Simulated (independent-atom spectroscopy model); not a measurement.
HgMoO₄: X-ray fluorescence

Material: HgMoO₄, density 7.35 g/cm³ (from a cell in the Crystallography Open Database). Calculated with the Sherman equation for a thick sample under monochromatic light: primary fluorescence only, ideal detector. Only a fixed set of main lines is modelled (Kα, Kβ; from Sc Lℓ, Lη, Lα, Lβ1-4,6,15, Lγ1-3; from Gd Mα and Mβ, which are rough), and Siegbahn partners within 80 eV are merged at their weighted mean. Lines under 1 keV or 0.3 % are left out.

Conditions: 59.54 keV photons, incidence 45°, take-off 45° from the surface.

| energy (keV) | assignment | relative intensity | depth (μm) |
| --- | --- | --- | --- |
| 2.195 | Hg Mα1,2 | 0.92 | 1.1 |
| 2.281 | Hg Mβ | 0.58 | 1.3 |
| 2.293 | Mo Lα1,2 | 0.62 | 1.3 |
| 8.722 | Hg Lℓ | 2.0 | 7.2 |
| 9.899 | Hg Lα2 | 5.3 | 9.8 |
| 9.989 | Hg Lα1 | 48.0 | 10 |
| 10.647 | Hg Lη | 0.91 | 12 |
| 11.481 | Hg Lβ6 | 0.94 | 14 |
| 11.561 | Hg Lβ4 | 8.5 | 14 |
| 11.824 | Hg Lβ1 | 43.2 | 15 |
| 11.923 | Hg Lβ2,15 | 15.5 | 15 |
| 11.992 | Hg Lβ3 | 10.5 | 16 |
| 13.830 | Hg Lγ1 | 6.4 | 11 |
| 14.158 | Hg Lγ2 | 1.8 | 12 |
| 14.262 | Hg Lγ3 | 1.7 | 9.2 |
| 17.374 | Mo Kα2 | 51.7 | 13 |
| 17.479 | Mo Kα1 | 100.0 | 13 |
| 19.601 | Mo Kβ1,3 | 33.7 | 17 |
| 19.965 | Mo Kβ2 | 5.3 | 18 |

The depth is the 1/e sampling depth of each line in this geometry.

Question: How do the shares of the listed intensity compare with the atomic fractions?

Answer: Mo: 56.7 % of the intensity, 16.7 % of the atoms; Hg: 43.3 % of the intensity, 16.7 % of the atoms. Excitation, fluorescence yield and absorption in the matrix differ from line to line. No peak is listed for O (not excited, outside the range or under the cut).
